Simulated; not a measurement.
**MgSe: electron density at the nuclei under pressure**

```
Mg Se
1.0
     4.22147    0.00000    0.00000
    -2.11073    3.65590    0.00000
     0.00000    0.00000    6.81672
Mg Se
2 2
Direct
  0.66667 0.33333 0.49831
  0.33333 0.66667 0.99831
  0.66667 0.33333 0.87669
  0.33333 0.66667 0.37669
```

Atom numbers follow the list: Mg1, Mg2, Se3, Se4.

The conventional cell has a = 4.221 Å, b = 4.221 Å, c = 6.817 Å, α = 90.00°, β = 90.00°, γ = 120.00°. Mg (atom 1) is surrounded by 4 Se at 2.57 to 2.58 Å. Se (atom 3) is surrounded by 4 Mg at 2.57 to 2.58 Å.

The cell is the one relaxed in the Materials Project (mp-1018040), not relaxed further here; entries there can be hypothetical.

Level of theory: DFT, PBE, all-electron PAW with datasets made for the crystal, scalar-relativistic.

Sampling and basis: a Γ-centred 7×7×4 k mesh, Fermi–Dirac smearing of 0.01 eV, cutoff 160 eV (chosen by the program for this cell), no spin polarisation.

The contact density is the mean electron density over the nuclear volume; its changes follow the s electrons' response to bonding and compression. Changes below are taken from the unscaled cell, where it is 7802.68 e/Å³ at Mg1, 262938 e/Å³ at Se3.

The datasets are made afresh for each cell, so very small changes are uncertain.

Does compression raise or lower the contact density at Se3?

It lowers it, by 2.40 e/Å³ over the whole range.

Tabulate the changes with volume.


| V/V(cell) | P (GPa) | Δρ(0) Mg1 (e/Å³) | Δρ(0) Se3 (e/Å³) | Vzz Mg1 (10²¹ V/m²) | Vzz Se3 (10²¹ V/m²) |
| --- | --- | --- | --- | --- | --- |
| 0.9400 | 4.6 | 0.18 | -1.18 | 0.09 | -0.05 |
| 0.9600 | 3.3 | 0.11 | -0.79 | 0.09 | -0.07 |
| 0.9800 | 2.2 | 0.06 | -0.39 | 0.09 | -0.08 |
| 0.9900 | 1.6 | 0.03 | -0.20 | 0.09 | -0.09 |
| 1.0000 | 1.1 | 0.00 | 0.00 | 0.09 | -0.10 |
| 1.0100 | 0.6 | -0.03 | 0.20 | 0.09 | -0.11 |
| 1.0200 | 0.2 | -0.05 | 0.40 | 0.08 | -0.11 |
| 1.0400 | -0.7 | -0.10 | 0.81 | 0.08 | -0.13 |
| 1.0600 | -1.4 | -0.14 | 1.22 | 0.08 | -0.14 |

Time and hardware: 9 timed runs behind this (inputs of 4 atoms) took 7.7 to 24 s of wall time each (median 8.8 s), on one thread of various Arm Neoverse and Intel Xeon processors. Launch command of the longest: `dft run input.yaml --threads 1 --pin off --max-ram 4096MiB --backend cpu --events-out ev --progress --plain --runs-dir out`. The hosts were shared with other jobs. The program was a development build.
